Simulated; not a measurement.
What a change of settings does to a run on Y

The cell is COD entry 1534898, as deposited and not checked against the literature; nothing was relaxed. The listed cell was then made from it by scaling, straining or moving an atom.

First run: DFT, PBE, all-electron LAPW, scalar-relativistic.

Command: `dft run input.yaml --threads 1 --pin off --max-ram 2048MiB --backend cpu --events-out ev --progress --plain --runs-dir out` The run took 23 s on 1 thread of Arm Neoverse V1, with other jobs on the host, peak memory 0.38 GiB.

```yaml
crystal:
  lattice:
    - [0.0186375, 2.485, 2.485]
    - [2.485, 0.0186375, 2.485]
    - [2.5036375, 2.5036375, 0.0]
  atoms:
    - { symbol: "Y", position: [0.0, 0.0, 0.0] }
kpoints:
  mp_grid: { grid: [13, 13, 13] }
scf:
  occupations: { method: fermi_dirac, width: 0.05 }
hamiltonian:
  xc: pbe
  pseudopotentials: { kind: all_electron, lapw: { basis_error: 0.001 } }
output:
  forces: true
  stress: true
  eigenvalues: true
```

Result: converged; pressure 2.41 GPa; 7 SCF iterations.

The input is then changed:

```diff
@@ -7,10 +7,11 @@
     - { symbol: "Y", position: [0.0, 0.0, 0.0] }
 kpoints:
-  mp_grid: { grid: [13, 13, 13] }
+  mp_grid: { grid: [4, 4, 4] }
 scf:
-  occupations: { method: fermi_dirac, width: 0.05 }
+  occupations: { method: gaussian, width: 0.025 }
 hamiltonian:
   xc: pbe
   pseudopotentials: { kind: all_electron, lapw: { basis_error: 0.001 } }
+  hubbard: { sites: [{ species: "Y", l: d, u_eff: 2.0 }], double_counting: amf }
 output:
   forces: true
```

Task: Predict the outcome of the changed run.

Result: It converged; pressure 2.79 GPa; 6 SCF iterations.
